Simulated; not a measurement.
**BiPbIO2: the band gap up the ladder of functionals**

One table from this session's results is given with a row withheld; the runs are named, their logs left out.

Code: an electronic-structure code. PAW datasets, plane waves. No spin polarisation and no zero-point or thermal motion.

## The system as given

The cell was relaxed beforehand with r2SCAN+rVV10.

Space group I4mm (No. 107), tetragonal; a = 4.017 Å, c = 13.682 Å in the conventional setting, 22.08 Å³ an atom. Near Bi stand 4 O at 2.27 Å; near Pb stand 4 O at 2.40 Å; near I stand 4 Bi at 3.57 Å and 4 Pb at 3.66 Å and 4 O at 3.80 Å and 4 I at 4.02 Å; near O stand 2 Bi at 2.27 Å and 2 Pb at 2.40 Å.

The structure in full:

```
CELL_PARAMETERS angstrom
-2.00836 2.00836 6.84117
2.00836 -2.00836 6.84117
2.00836 2.00836 -6.84117
ATOMIC_POSITIONS crystal
Bi 0.33452 0.33452 0.00000
Pb 0.66019 0.66019 0.00000
I 0.99203 0.99203 0.00000
O 0.75663 0.25663 0.50000
O 0.25663 0.75663 0.50000
```

The first run:

File input.yaml:

```yaml
crystal:
  lattice:
    - [-2.0083571559, 2.0083571559, 6.8411714366]
    - [2.0083571559, -2.0083571559, 6.8411714366]
    - [2.0083571559, 2.0083571559, -6.8411714366]
  atoms:
    - { symbol: Bi, position: [0.3345210853, 0.3345210853, 0.0] }
    - { symbol: Pb, position: [0.6601925369, 0.6601925369, 0.0] }
    - { symbol: I, position: [0.9920292891, 0.9920292891, 0.0] }
    - { symbol: O, position: [0.7566280444, 0.2566280444, 0.5] }
    - { symbol: O, position: [0.2566280444, 0.7566280444, 0.5] }
kpoints:
  mp_grid: { grid: [10, 10, 10] }
  band_path:
    path:
      - [[0.0, 0.0, 0.0], [-7.646759219292e-18, 7.646759219292e-18, 0.5], [0.25, 0.25, 0.25], [2.37177789636e-17, 0.5, -2.37177789636e-17], [0.0, 0.0, 0.0], [0.5, 0.5, -0.5], [0.2715457172997, 0.7284542827003, -0.2715457172997]]
      - [[-0.2715457172997, 0.2715457172997, 0.2715457172997], [0.0, 0.0, 0.0]]
      - [[-7.646759219292e-18, 7.646759219292e-18, 0.5], [-0.04309143459937, 0.04309143459937, 0.5]]
      - [[0.5, 0.5, -0.04309143459937], [0.5, 0.5, -0.5]]
    npoints: 10
hamiltonian:
  xc: pbe
scf:
  occupations: { method: fermi_dirac, width: 0.02 }
  n_extra_bands: 5
output:
  forces: true
  stress: true
  eigenvalues: true
```

Started as:

```sh
> dft run input.yaml --threads 4 --pin off --max-ram 5529MiB --backend cpu --events-out ev --progress --plain --runs-dir out
```

Steps of the session up to this table: PBE band path; r2SCAN; HSE06 at the same geometry; PBE+SOC at the same geometry; PBE0; LDA at the same geometry; Single point with DDH-PBE0; LC-ωPBE.

One table of the session follows, with a row left open; its other results are not shown here.

| level | gap (eV) |
| --- | --- |
| PBE | 1.79 |
| r2SCAN | 2.15 |
| HSE06 | 2.57 |
| PBE+SOC | 1.35 |
| PBE0 | ? |
| LDA | 1.69 |
| DDH-PBE0 | 2.56 |
| LC-ωPBE | 7.00 |

Estimate the missing values for PBE0.

**Answer.** gap (eV): 3.23. In the column «gap (eV)» it lies between HSE06 (2.57) and LC-ωPBE (7.00).

Meshes: PBE 10×10×10, r2SCAN 10×10×10, HSE06 6×6×6, PBE+SOC 10×10×10, PBE0 6×6×6, LDA 10×10×10, DDH-PBE0 6×6×6, LC-ωPBE 6×6×6.

Against HSE06, PBE is short by 0.78 eV, at 69 % of it, and r2SCAN 84 %. PBE0 lies 0.66 eV above HSE06, which differs from it by screening the long-range exchange.

Caveats from the session: Warnings in the runs' records: stress exchange threshold loose, stress scf threshold loose.

Time and hardware: 8 timed runs behind this (inputs of 5 atoms) needed 6.2 s to 4.4 min of wall time each (median 93 s), on 4 threads of Intel Xeon 6975P-C (Granite Rapids). Of these: LDA single point, 6.2 s; PBE band structure, 7.4 s; r2SCAN single point, 12 s; LC-wPBE single point, 2.5 min; HSE06 single point, 4 min; PBE0 single point, 4.4 min. This isn't a like-for-like benchmark. The hosts were shared, and the program was a development build.
